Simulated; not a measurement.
**CaCl₂: excitons and shallow donors from band masses and screening**

These are results of an electronic-structure code, DFT PBE, scalar-relativistic, plane waves, PAW, not measurements.

Cutoff 420 eV; k points 4×4×6 on the computed 6-atom cell (Γ-centred); Gaussian smearing, width 0.02 eV; no spin polarisation.

Relaxed cell: Pnnm, a = 6.428 Å, b = 6.483 Å, c = 4.195 Å, α = 90.00°, β = 90.00°, γ = 90.00°, 6 atoms in the primitive cell.

The calculation gives a Kohn–Sham gap of 5.33 eV, an electron mass of 0.957 mₑ and a hole mass of 2.27 mₑ (harmonic means over x, y, z and over the bands degenerate at each edge), and ε∞ = 3.01 (independent particles, mean of the diagonal). Masses and screening differ among the axes, which the isotropic model averages.

Problem. Estimate the binding energy and radius of a Wannier–Mott exciton and of a shallow donor, and say whether the hydrogenic model can hold.

Solution. The reduced mass is μ = mₙmₕ/(mₙ + mₕ) = 0.673 mₑ, with mₙ and mₕ the band masses. With E_b = 13.606 eV × μ/ε² and a = 0.529 Å × ε/μ (μ in mₑ) the exciton has E_b = 1009 meV and a = 2.4 Å. For a donor μ is the electron mass: 1435 meV and 1.7 Å. The radius isn't large against the shortest lattice vector (4.19 Å), so the continuum picture is doubtful and the numbers are only a scale. In a polar crystal the ions screen too, so a state bound more weakly than an optical phonon feels the larger static constant, which lowers the energy and widens the orbit. The other way, the small Kohn–Sham gap and the missing local fields make ε∞ too large and the masses tend to be too light, which underbinds.

Cost: 4 runs of about 4.8 core-minutes in all, on Intel Xeon Platinum 8488C (Sapphire Rapids) (shared hosts).